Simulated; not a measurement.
Input and command of a plane-wave DFT calculation:

```yaml
crystal:
  lattice:
    - [4.6554375016, 0.0, 0.0]
    - [-2.3277187508, 4.0317271421, 0.0]
    - [0.0, 0.0, 10.42318864]
  atoms:
    - { symbol: Hg, position: [0.31614153, 0.31614153, 0.0] }
    - { symbol: Hg, position: [0.0, 0.68385847, 0.66666667] }
    - { symbol: Hg, position: [0.68385847, 0.0, 0.33333333] }
    - { symbol: Te, position: [0.48557095, 0.48557095, 0.5] }
    - { symbol: Te, position: [0.0, 0.51442905, 0.16666667] }
    - { symbol: Te, position: [0.51442905, 0.0, 0.83333333] }
basis:
  ecutwfc: 420
kpoints:
  mp_grid: { grid: [6, 6, 4] }
hamiltonian:
  xc: pbesol
  dispersion: d3bj
scf:
  occupations: { method: gaussian, width: 0.02 }
output:
  forces: true
  stress: true
  eigenvalues: true
relax:
  adjacent_minimum: "off"
  f_tol: 0.005
  max_steps: 80
  cell: { stress_tol: 0.05 }
```

```bash
dft run input.yaml --threads 1 --pin off --max-ram 2560MiB --backend cpu --events-out ev --progress --plain --runs-dir out
```

Processor: Arm Neoverse V2, 1 thread, on a host shared with other jobs.

Question: How long does it run, and how much memory does it take?

Answer: About 2.7 min on 1 thread of Arm Neoverse V2 (shared host), peak memory 0.53 GiB. It solves 65 bands at 24 k points (the mesh reduced by the symmetry that the task leaves, which can be less than the crystal's) with about 3327 plane waves (on the last cell), in 35 SCF iterations over 6 ionic steps.
